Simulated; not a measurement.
The system is SbPd.

```
Sb Pd
1.0
     4.07530    0.00000    0.00000
    -2.03765    3.52931    0.00000
     0.00000    0.00000    5.59100
Sb Pd
2 2
Direct
  0.66667 0.33333 0.75000
  0.33333 0.66667 0.25000
  0.00000 0.00000 0.50000
  0.00000 0.00000 0.00000
```

* Program: an electronic-structure code
* Task: relaxation of cell and atoms
* Functional: revPBE
* Potentials or basis: built-in PAW
* Cutoff: 420 eV (not typed: the program's choice for these potentials)
* k mesh: 8 × 8 × 5
* Occupations: fermi-dirac, width 0.05 eV
* Spin: no spin polarisation

At the start: volume 20.10 Å³/atom.

Where does the relaxation end?

It ends after 7 steps and the volume is 21.54 Å³/atom (+7.1 %); space group P6_3/mmc (No. 194, to 0.05 Å).

Step by step:
```
step  energy change (eV)  largest force (eV/Å)  volume (Å³)
   1              0.0000                0.0000        80.42
   2             -0.0174                0.0000        92.24
   3             -0.1290                0.0000        87.00
   4             -0.1316                0.0000        86.22
   5             -0.1335                0.0000        86.22
   6             -0.1335                0.0000        86.16
   7             -0.1335                0.0000        86.16
```

Final structure:
```cif
data_structure
_symmetry_space_group_name_H-M 'P 1'
_symmetry_Int_Tables_number 1
_cell_length_a 4.1737
_cell_length_b 4.1737
_cell_length_c 5.7114
_cell_angle_alpha 90.000
_cell_angle_beta 90.000
_cell_angle_gamma 120.000
_cell_volume 86.16
loop_
_atom_site_label
_atom_site_type_symbol
_atom_site_fract_x
_atom_site_fract_y
_atom_site_fract_z
_atom_site_occupancy
Sb1 Sb 0.66667 0.33333 0.75000 1
Sb2 Sb 0.33333 0.66667 0.25000 1
Pd1 Pd 0.00000 0.00000 0.50000 1
Pd2 Pd 0.00000 0.00000 0.00000 1
```

Caveat: the plane-wave basis is chosen anew once the cell has moved, so the energies of steps on either side of that aren't comparable; the PAW data sets come from PBE, with cores solved anew for the run's functional, which leaves a small shift of forces and pressure.

Cost: a run of the revPBE cell relaxation behind this (4 atoms in its input) needed 1.8 min of wall time on one thread of Intel Xeon at 2.3 GHz, with a peak memory of 0.46 GiB. Launch command: `dft run input.yaml --threads 1 --pin off --max-ram 3584MiB --backend cpu --events-out ev --progress --plain --runs-dir out`. The host was shared, so the time is rough. The program was a development build.
